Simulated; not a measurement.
# NiO: equation of state with PBEsol+D4

NiO:

```
Ni O
1.0
     0.00000    2.08590    2.08590
     2.08590    0.00000    2.08590
     2.08590    2.08590    0.00000
Ni O
1 1
Direct
  0.00000 0.00000 0.00000
  0.50000 0.50000 0.50000
```

```json
{
  "Program": "unnamed code",
  "Task": "equation of state",
  "Functional": "PBEsol",
  "Dispersion": "D4",
  "Potentials or basis": "built-in PAW",
  "Cutoff": "420 eV",
  "Density cutoff": "1680 eV",
  "k mesh": "11 × 11 × 11",
  "Occupations": "fermi-dirac, width 0.05 eV",
  "Spin": "collinear spin, ferromagnetic start",
  "Starting moments": "[1.0, 0.0] μB"
}
```

```json
{"Equilibrium volume": "8.54 Å³/atom (rough: see the caveat)", "Bulk modulus": "176 GPa (rough)"}
```

Energy against volume, from the lowest point:
```tsv
volume (Å³/atom)	energy (meV/atom)
8.531	0.34
8.713	0.00
8.894	4.95
9.076	14.24
9.257	27.16
9.439	22.30
9.620	41.28
```

All runs of the series together: 38 s on 2 threads of Arm Neoverse V1, on a shared host.

Caveat: the fit is doubtful: noisy points or a state that changes with volume; the minimum lies near or beyond the end of the volumes run.
